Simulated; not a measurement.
# SrMg₂Sb₂: a line through a two-coordinate scan

How does the energy of SrMg2Sb2 (P-3m1, No. 164; 5 atoms in the cell) vary with shift of Sb4 along [0 0 1], at volume per atom at fixed shape = 26.44 Å³?

Method: DFT PBE, scalar-relativistic, plane waves, PAW.

16 further runs of the same task are left out: 16 set aside as unsound or not needed.

## 1. The system as given

The structure is trigonal, space group P-3m1 (No. 164). Conventional cell: a = 4.747 Å, b = 4.747 Å, c = 7.879 Å, α = 90.00°, β = 90.00°, γ = 120.00°. Sr (site symmetry -3m) is surrounded by 6 Sb at 3.40 Å. Around Mg (site symmetry 3m) lie 4 Sb at 2.89 to 2.92 Å. Sb (site symmetry 3m) is surrounded by 4 Mg at 2.89 to 2.92 Å.

Structure file:

```cif
data_structure
_symmetry_space_group_name_H-M 'P 1'
_symmetry_Int_Tables_number 1
_cell_length_a 4.7467
_cell_length_b 4.7467
_cell_length_c 7.8785
_cell_angle_alpha 90.000
_cell_angle_beta 90.000
_cell_angle_gamma 120.000
_cell_volume 153.73
loop_
_atom_site_label
_atom_site_type_symbol
_atom_site_fract_x
_atom_site_fract_y
_atom_site_fract_z
_atom_site_occupancy
Sr1 Sr 0.00000 0.00000 0.00000 1
Mg1 Mg 0.33333 0.66667 0.62752 1
Mg2 Mg 0.66667 0.33333 0.37248 1
Sb1 Sb 0.33333 0.66667 0.25626 1
Sb2 Sb 0.66667 0.33333 0.74374 1
```

This cell was relaxed beforehand with the same method: volume 30.75 Å³/atom, gap on the mesh 1.04 eV.

## 2. What is varied

Atoms count from 1 in the order of the input.

The energy is mapped over a free internal coordinate and the cell.

- shift of Sb4 along [0 0 1], its symmetry partners moved as symmetry demands (measured in the relaxed cell): 7 values from −0.250 to 0.250 Å
- volume per atom at fixed shape: 7 values from 26.44 to 35.05 Å³

Nothing else is relaxed (all other coordinates fixed). Energies count from the relaxed crystal. Points are written as (first, second).

## 3. The run at (−0.250 Å, 26.44 Å³)

File input.yaml:

```yaml
crystal:
  lattice:
    - [4.5139207413, 0.0, 0.0]
    - [-2.2569603706, 3.9091700326, 0.0]
    - [0.0, 0.0, 7.49220049]
  atoms:
    - { symbol: Sr, position: [0.0, 0.0, 0.0] }
    - { symbol: Mg, position: [0.3333333333, 0.6666666667, 0.6275168591] }
    - { symbol: Mg, position: [0.6666666667, 0.3333333333, 0.3724831409] }
    - { symbol: Sb, position: [0.3333333333, 0.6666666667, 0.2245322697] }
    - { symbol: Sb, position: [0.6666666667, 0.3333333333, 0.7754677303] }
basis:
  ecutwfc: 520.0
kpoints:
  mp_grid: { grid: [9, 9, 4] }
hamiltonian:
  xc: pbe
scf:
  occupations: { method: gaussian, width: 0.05 }
output:
  forces: true
  stress: true
  eigenvalues: true
```

On the command line:

```sh
dft run input.yaml --threads 1 --pin off --max-ram 2048MiB --backend cpu --events-out ev --progress --plain --runs-dir out
```

What it wrote, cut to the lines that bear on the results:

```text
Warning: RAYON_NUM_THREADS=1 ignored (pool sized by the plan → 1); use --threads N
[...]
Pseudopotentials: kind: paw
Pseudopotential: Sr, paw, valence charge 10, recommended cutoff 420 eV (normal), Sr.paw
Pseudopotential: Mg, paw, valence charge 10, recommended cutoff 420 eV (normal), Mg.paw
Pseudopotential: Sb, paw, valence charge 15, recommended cutoff 420 eV (normal), Sb.paw
Functional definition: PBE
[...]
Crystal: 5 atoms, lattice volume = 132.205 Å³
Basis set: ecut = 520 eV, 3573 PW (Γ), exchange–correlation on 72×72×120 points (8 copies of the dense FFT grid, shifted against one another)
Bands: 36, of which v1, the nominal top of the filled ones, is band 30 counted from 1 (29 counted from 0)
Symmetry: 12 space group operations
Space group: P-3m1 (ITA 164), of the structure as read, at distance tolerance 5.1e-5 Å
k-points: 43 of 324
[...]
SCF iter   1: F=—  HF=-20363.868855 eV  |F-HF|=—  |Δ(HF+E_count)|=         —  Δρ=1.83e-3  dr2=1.57e-2  ethr=1.77e-3  ⟨swp⟩=9.0  Hψ=7864  notcnv=0
[...]
SCF iter   7: F=-20363.866922 eV  HF=-20363.866922 eV  |F-HF|=1.68e-8  |Δ(HF+E_count)|=   1.25e-7  Δρ=3.00e-6  dr2=2.15e-8  ethr=1.67e-10  ⟨swp⟩=8.7  Hψ=6954  notcnv=0
[...]
SCF converged after 7 iterations
Free energy (F): -20363.866922 eV
[...]
E sigma→0 (E₀):  -20363.866922 eV
Fermi energy:    8.969963 eV
[...]
--- Forces (eV/Å), atoms counted from 1 ---
  atom   1  Sr    -0.00000000    -0.00000000     0.00000000
  atom   2  Mg    -0.00000000    -0.00000000    -0.09199180
  atom   3  Mg     0.00000000     0.00000000     0.09199180
  atom   4  Sb     0.00000000    -0.00000000     1.53542559
  atom   5  Sb    -0.00000000     0.00000000    -1.53542559
[...]
--- Stress (GPa, compression-positive) ---
        8.737814       0.000000       0.000000
        0.000000       8.737814       0.000000
        0.000000       0.000000       4.690576
  P = ⅓ Tr σ = 7.3887 GPa (73.887 kbar)
--- Band table (eV; the first three rows and the last of 43) ---
[...]
```

Run time: 6.4 s. Hardware: 1 thread of Intel Xeon 6975P-C (Granite Rapids), shared host; peak memory 0.58 GiB.

Energy on the map's scale: 154 meV/atom.

## 4. Grid point (−0.083 Å, 26.44 Å³)

input.yaml, as its differences from that of step 3:

```diff
@@ -9,4 +9,4 @@
     - { symbol: Mg, position: [0.6666666667, 0.3333333333, 0.3724831409] }
-    - { symbol: Sb, position: [0.3333333333, 0.6666666667, 0.2245322697] }
-    - { symbol: Sb, position: [0.6666666667, 0.3333333333, 0.7754677303] }
+    - { symbol: Sb, position: [0.3333333333, 0.6666666667, 0.2456910033] }
+    - { symbol: Sb, position: [0.6666666667, 0.3333333333, 0.7543089967] }
 basis:
```

On the command line:

```sh
dft run input.yaml --threads 1 --pin off --max-ram 2048MiB --backend cpu --events-out ev --progress --plain --runs-dir out
```

What it wrote, cut to the lines that bear on the results:

```text
Warning: RAYON_NUM_THREADS=1 ignored (pool sized by the plan → 1); use --threads N
[...]
[... 5 set-up lines as earlier in the session ...]
[...]
Crystal: 5 atoms, lattice volume = 132.205 Å³
Basis set: ecut = 520 eV, 3573 PW (Γ), exchange–correlation on 72×72×120 points (8 copies of the dense FFT grid, shifted against one another)
Bands: 36, of which v1, the nominal top of the filled ones, is band 30 counted from 1 (29 counted from 0)
[... 2 set-up lines as earlier in the session ...]
k-points: 43 of 324
[...]
SCF iter   1: F=—  HF=-20364.164302 eV  |F-HF|=—  |Δ(HF+E_count)|=         —  Δρ=1.64e-3  dr2=7.81e-3  ethr=1.77e-3  ⟨swp⟩=9.0  Hψ=7968  notcnv=0
[...]
SCF iter   7: F=-20364.163059 eV  HF=-20364.163058 eV  |F-HF|=1.94e-8  |Δ(HF+E_count)|=   1.79e-7  Δρ=3.72e-6  dr2=3.12e-8  ethr=1.67e-10  ⟨swp⟩=8.4  Hψ=7313  notcnv=0
[...]
SCF converged after 7 iterations
Free energy (F): -20364.163059 eV
[...]
E sigma→0 (E₀):  -20364.163059 eV
Fermi energy:    8.833517 eV
[...]
--- Forces (eV/Å), atoms counted from 1 ---
  atom   1  Sr    -0.00000000    -0.00000000     0.00000000
  atom   2  Mg    -0.00000000    -0.00000000    -0.07182773
  atom   3  Mg     0.00000000     0.00000000     0.07182773
  atom   4  Sb    -0.00000000    -0.00000000     0.30433446
  atom   5  Sb     0.00000000     0.00000000    -0.30433446
[...]
--- Stress (GPa, compression-positive) ---
        8.194613       0.000000       0.000000
        0.000000       8.194613       0.000000
        0.000000       0.000000       6.642210
  P = ⅓ Tr σ = 7.6771 GPa (76.771 kbar)
--- Band table (eV; the first three rows and the last of 43) ---
[...]
```

Run time: 6.4 s. Hardware: 1 thread of Intel Xeon 6975P-C (Granite Rapids), shared host; peak memory 0.58 GiB.

On the map this point reads 95 meV/atom.

## 5. Grid point (0.000 Å, 26.44 Å³)

input.yaml, as its differences from that of step 4:

```diff
@@ -9,4 +9,4 @@
     - { symbol: Mg, position: [0.6666666667, 0.3333333333, 0.3724831409] }
-    - { symbol: Sb, position: [0.3333333333, 0.6666666667, 0.2456910033] }
-    - { symbol: Sb, position: [0.6666666667, 0.3333333333, 0.7543089967] }
+    - { symbol: Sb, position: [0.3333333333, 0.6666666667, 0.2562640237] }
+    - { symbol: Sb, position: [0.6666666667, 0.3333333333, 0.7437359763] }
 basis:
```

On the command line:

```sh
dft run input.yaml --threads 1 --pin off --max-ram 2048MiB --backend cpu --events-out ev --progress --plain --runs-dir out
```

What it wrote, cut to the lines that bear on the results:

```text
Warning: RAYON_NUM_THREADS=1 ignored (pool sized by the plan → 1); use --threads N
[...]
[... 5 set-up lines as earlier in the session ...]
[...]
Crystal: 5 atoms, lattice volume = 132.205 Å³
Basis set: ecut = 520 eV, 3573 PW (Γ), exchange–correlation on 72×72×120 points (8 copies of the dense FFT grid, shifted against one another)
Bands: 36, of which v1, the nominal top of the filled ones, is band 30 counted from 1 (29 counted from 0)
[... 2 set-up lines as earlier in the session ...]
k-points: 43 of 324
[...]
SCF iter   1: F=—  HF=-20364.158895 eV  |F-HF|=—  |Δ(HF+E_count)|=         —  Δρ=1.55e-3  dr2=5.90e-3  ethr=1.77e-3  ⟨swp⟩=9.1  Hψ=7939  notcnv=0
[...]
SCF iter   7: F=-20364.157624 eV  HF=-20364.157624 eV  |F-HF|=2.37e-8  |Δ(HF+E_count)|=   6.79e-8  Δρ=4.02e-6  dr2=6.32e-8  ethr=1.67e-10  ⟨swp⟩=9.3  Hψ=8273  notcnv=0
[...]
SCF converged after 7 iterations
Free energy (F): -20364.157624 eV
[...]
E sigma→0 (E₀):  -20364.157624 eV
Fermi energy:    8.786324 eV
[...]
--- Forces (eV/Å), atoms counted from 1 ---
  atom   1  Sr     0.00000000     0.00000000     0.00000000
  atom   2  Mg    -0.00000000    -0.00000000     0.04561296
  atom   3  Mg     0.00000000     0.00000000    -0.04561296
  atom   4  Sb    -0.00000000    -0.00000000    -0.38222286
  atom   5  Sb     0.00000000     0.00000000     0.38222286
[...]
--- Stress (GPa, compression-positive) ---
        8.208205       0.000000       0.000000
        0.000000       8.208205       0.000000
        0.000000       0.000000       7.975425
  P = ⅓ Tr σ = 8.1306 GPa (81.306 kbar)
--- Band table (eV; the first three rows and the last of 43) ---
[...]
```

It took 6.5 s on 1 thread of Intel Xeon 6975P-C (Granite Rapids), shared host; peak memory 0.59 GiB.

On the map this point reads 96 meV/atom.

## 6. Point (0.083 Å, 26.44 Å³)

input.yaml, as its differences from that of step 5:

```diff
@@ -9,4 +9,4 @@
     - { symbol: Mg, position: [0.6666666667, 0.3333333333, 0.3724831409] }
-    - { symbol: Sb, position: [0.3333333333, 0.6666666667, 0.2562640237] }
-    - { symbol: Sb, position: [0.6666666667, 0.3333333333, 0.7437359763] }
+    - { symbol: Sb, position: [0.3333333333, 0.6666666667, 0.2668370441] }
+    - { symbol: Sb, position: [0.6666666667, 0.3333333333, 0.7331629559] }
 basis:
```

On the command line:

```sh
dft run input.yaml --threads 1 --pin off --max-ram 2048MiB --backend cpu --events-out ev --progress --plain --runs-dir out
```

What it wrote, cut to the lines that bear on the results:

```text
Warning: RAYON_NUM_THREADS=1 ignored (pool sized by the plan → 1); use --threads N
[...]
[... 5 set-up lines as earlier in the session ...]
[...]
Crystal: 5 atoms, lattice volume = 132.205 Å³
Basis set: ecut = 520 eV, 3573 PW (Γ), exchange–correlation on 72×72×120 points (8 copies of the dense FFT grid, shifted against one another)
Bands: 36, of which v1, the nominal top of the filled ones, is band 30 counted from 1 (29 counted from 0)
[... 2 set-up lines as earlier in the session ...]
k-points: 43 of 324
[...]
SCF iter   1: F=—  HF=-20364.039783 eV  |F-HF|=—  |Δ(HF+E_count)|=         —  Δρ=1.45e-3  dr2=4.73e-3  ethr=1.77e-3  ⟨swp⟩=9.1  Hψ=7946  notcnv=0  defer=1
[...]
SCF iter   8: F=-20364.038649 eV  HF=-20364.038649 eV  |F-HF|=2.02e-8  |Δ(HF+E_count)|=   6.60e-9  Δρ=3.10e-6  dr2=2.70e-8  ethr=1.67e-10  ⟨swp⟩=8.2  Hψ=7061  notcnv=0
[...]
SCF converged after 8 iterations
Free energy (F): -20364.038649 eV
[...]
E sigma→0 (E₀):  -20364.038649 eV
Fermi energy:    8.735591 eV
[...]
--- Forces (eV/Å), atoms counted from 1 ---
  atom   1  Sr    -0.00000000     0.00000000     0.00000000
  atom   2  Mg    -0.00000000    -0.00000000     0.26213597
  atom   3  Mg     0.00000000     0.00000000    -0.26213597
  atom   4  Sb    -0.00000000    -0.00000000    -1.13150930
  atom   5  Sb     0.00000000     0.00000000     1.13150930
[...]
--- Stress (GPa, compression-positive) ---
        8.389322       0.000000       0.000000
        0.000000       8.389322       0.000000
        0.000000       0.000000       9.650539
  P = ⅓ Tr σ = 8.8097 GPa (88.097 kbar)
--- Band table (eV; the first three rows and the last of 43) ---
[...]
```

Wall time 6.8 s (1 thread of Intel Xeon 6975P-C (Granite Rapids), shared host); peak memory 0.56 GiB.

On the map this point reads 120 meV/atom.

## 7. Grid point (0.250 Å, 26.44 Å³)

input.yaml, as its differences from that of step 6:

```diff
@@ -9,4 +9,4 @@
     - { symbol: Mg, position: [0.6666666667, 0.3333333333, 0.3724831409] }
-    - { symbol: Sb, position: [0.3333333333, 0.6666666667, 0.2668370441] }
-    - { symbol: Sb, position: [0.6666666667, 0.3333333333, 0.7331629559] }
+    - { symbol: Sb, position: [0.3333333333, 0.6666666667, 0.2879957777] }
+    - { symbol: Sb, position: [0.6666666667, 0.3333333333, 0.7120042223] }
 basis:
```

On the command line:

```sh
dft run input.yaml --threads 1 --pin off --max-ram 2048MiB --backend cpu --events-out ev --progress --plain --runs-dir out
```

What it wrote, cut to the lines that bear on the results:

```text
Warning: RAYON_NUM_THREADS=1 ignored (pool sized by the plan → 1); use --threads N
[...]
[... 5 set-up lines as earlier in the session ...]
[...]
Crystal: 5 atoms, lattice volume = 132.205 Å³
Basis set: ecut = 520 eV, 3573 PW (Γ), exchange–correlation on 72×72×120 points (8 copies of the dense FFT grid, shifted against one another)
Bands: 36, of which v1, the nominal top of the filled ones, is band 30 counted from 1 (29 counted from 0)
[... 2 set-up lines as earlier in the session ...]
k-points: 43 of 324
[...]
SCF iter   1: F=—  HF=-20363.412704 eV  |F-HF|=—  |Δ(HF+E_count)|=         —  Δρ=1.30e-3  dr2=3.77e-3  ethr=1.77e-3  ⟨swp⟩=9.0  Hψ=7974  notcnv=0  defer=1
[...]
SCF iter   8: F=-20363.410895 eV  HF=-20363.410895 eV  |F-HF|=6.68e-8  |Δ(HF+E_count)|=   5.17e-8  Δρ=5.02e-6  dr2=7.22e-8  ethr=1.67e-10  ⟨swp⟩=8.5  Hψ=7295  notcnv=0
[...]
SCF converged after 8 iterations
Free energy (F): -20363.410895 eV
[...]
E sigma→0 (E₀):  -20363.410895 eV
Fermi energy:    8.673892 eV
[...]
--- Forces (eV/Å), atoms counted from 1 ---
  atom   1  Sr    -0.00000000     0.00000000     0.00000000
  atom   2  Mg    -0.00000000    -0.00000000     1.09598937
  atom   3  Mg    -0.00000000     0.00000000    -1.09598937
  atom   4  Sb    -0.00000000    -0.00000000    -2.89925767
  atom   5  Sb     0.00000000     0.00000000     2.89925767
[...]
--- Stress (GPa, compression-positive) ---
        9.165901       0.000000       0.000000
        0.000000       9.165901       0.000000
        0.000000       0.000000      14.474407
  P = ⅓ Tr σ = 10.9354 GPa (109.354 kbar)
--- Band table (eV; the first three rows and the last of 43) ---
[...]
```

It took 6.8 s on 1 thread of Intel Xeon 6975P-C (Granite Rapids), shared host; peak memory 0.59 GiB.

On the map this point reads 245 meV/atom.

## 8. What came out

```
shift of Sb4 along [0 0 1], its symmetry partners moved as symmetry demands (measured in the relaxed cell) (Å)  step  energy (meV/atom)  slope (meV/atom per Å)  pressure (GPa)  band gap on the k-mesh (eV)  largest force on an atom (eV/Å)
                                                                                                        −0.250     3                154                    −584            7.39                         0.97                             1.53
                                                                                                        −0.167     –                115                    −358            7.43                         0.95                             0.94
                                                                                                        −0.083     4                 95                    −116            7.68                         0.91                             0.30
                                                                                                         0.000     5                 96                     145            8.13                         0.85                             0.38
                                                                                                         0.083     6                120                     430            8.81                         0.82                             1.13
                                                                                                         0.167     –                169                     747            9.74                         0.77                             1.96
                                                                                                         0.250     7                245                    1103           10.94                         0.71                             2.90
```

Energies count from the relaxed crystal. Rows without a step come from runs not printed here or follow by symmetry. Slopes come from the forces (and the stress, where the cell changes), not from differences of energies.

The lowest point of the line is at −0.083 Å, 95 meV/atom from the zero. Energies and slopes round the minimum, fitted together, put the minimum at −0.0454 Å, with a curvature of about 3100 meV/atom per Å². The highest point computed, at 0.250 Å, lies 150 meV/atom above the lowest. This is one cut through a surface in two coordinates; the map's lowest point lies off it. With the other coordinates free, the energies away from the reference would be the same or lower. These runs have no spin-orbit coupling; with Sb it would split and shift bands.

These are semilocal Kohn-Sham gaps, which aren't the measured quantity. Such gaps usually fall short of the measured ones; spin-orbit coupling, left out here, narrows gaps with Sb, so the two errors partly cancel.
